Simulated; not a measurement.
# Nb2O5 under pressure

Computed with DFT PBEsol, scalar-relativistic, plane waves, PAW. (420 eV cutoff, 8×8×8 k-mesh, Gaussian smearing of 0.02 eV, no spin polarisation)

Starting point, cell and atoms relaxed:

```
CELL_PARAMETERS angstrom
6.43409 -1.91020 0.01018
6.43409 1.91020 0.01018
-0.05191 0.00000 3.95799
ATOMIC_POSITIONS crystal
Nb 0.85338 0.85338 0.93762
Nb 0.14662 0.14662 0.06238
O 0.85114 0.85114 0.48675
O 0.14886 0.14886 0.51325
O 0.00000 0.00000 0.00000
O 0.68485 0.68485 0.00376
O 0.31515 0.31515 0.99624
```

Cell and atoms are relaxed at each pressure within the symmetry of the start, at zero temperature, so transitions that lower the symmetry aren't seen. The k-mesh given is that at zero pressure and may differ at others. a, b and c are the lengths of the cell vectors above. Gaps are Kohn–Sham gaps over the whole zone.

```csv
P (GPa),V (Å³/atom),V/V0,a (Å),b (Å),c (Å)
-2,14.09,1.014,6.734,6.734,3.984
0,13.90,1.000,6.712,6.712,3.958
2,13.73,0.988,6.691,6.691,3.937
5,13.51,0.972,6.660,6.660,3.910
10,13.19,0.949,6.607,6.607,3.877
20,12.64,0.909,6.489,6.489,3.836
```

**Question.** What bulk modulus and pressure derivative fit these points?

**Answer.** A third-order Birch–Murnaghan fit gives B0 = 165 GPa and B0' = 5.2.

**Question.** What does pressure do to the gap?

**Answer.** The gaps are 2.21 eV at -2 GPa, 2.17 eV at 0 GPa, 2.15 eV at 2 GPa, 2.12 eV at 5 GPa, 2.11 eV at 10 GPa, 2.18 eV at 20 GPa.

Timing: 11 of the runs behind this (inputs of 7 atoms) took 13 s to 2.4 min of wall time each (median 42 s), on 2 threads of Intel Xeon 6975P-C (Granite Rapids) or Intel Xeon at 2.7 GHz. Among them: PBEsol cell relaxation, 2.4 min. Launch command: `dft run input.yaml --threads 2 --pin off --max-ram 5120MiB --backend cpu --events-out ev --progress --plain --runs-dir out`. The hosts were shared, and the program was a development build.
